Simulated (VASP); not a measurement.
BaAlSi:

```
Ba Al Si
1.0
     4.30761    0.00000    0.00000
    -2.15381    3.73050    0.00000
     0.00000    0.00000    5.22585
Ba Al Si
1 1 1
Direct
  0.00000 0.00000 0.00000
  0.66667 0.33333 0.50000
  0.33333 0.66667 0.50000
```

The cell comes from a database or a generator and needn't be the stable form of this composition.

* Program: VASP 6.6.1
* Task: relaxation of cell and atoms
* Functional: LDA
* Potentials or basis: VASP PAW LDA potentials, release 64 (Ba_sv, Al, Si)
* Cutoff: 600 eV
* k mesh: 12 × 12 × 7
* Occupations: methfessel-paxton, width 0.1 eV
* Spin: no spin polarisation

At the start: pressure -2.8 GPa; volume 27.99 Å³/atom.

Q: How do energy, volume and symmetry change on relaxing?

A: Over 6 steps the energy falls by 15.8 meV/atom and the volume is 26.35 Å³/atom (-5.9 %); space group P-6m2 (No. 187, to 0.05 Å).

Step by step:
```csv
step,energy change (eV),largest force (eV/Å),pressure (GPa),volume (Å³)
1,0.0000,0.0000,-2.78,83.98
2,-0.0400,0.0000,0.90,78.22
3,-0.0428,0.0000,0.08,79.32
4,-0.0466,0.0000,0.05,79.16
5,-0.0474,0.0000,0.03,79.06
6,-0.0474,0.0000,0.03,79.05
```

Final structure:
```xyz
3
Lattice="4.2554 0.0000 0.0000 -2.1277 3.6853 0.0000 0.0000 0.0000 5.0404" Properties=species:S:1:pos:R:3 pbc="T T T"
Ba   -2.1277    3.6853    0.0000
Al    2.1277    1.2284    2.5202
Si    0.0000    2.4569    2.5202
```

Cost: the LDA cell relaxation behind this (3 atoms in its input) needed 2.3 min of wall time on one MPI rank of Intel Xeon 6975P-C (Granite Rapids). The command was `mpirun -np 1 vasp_std > vasp.out`. The host was shared, so the time is rough.
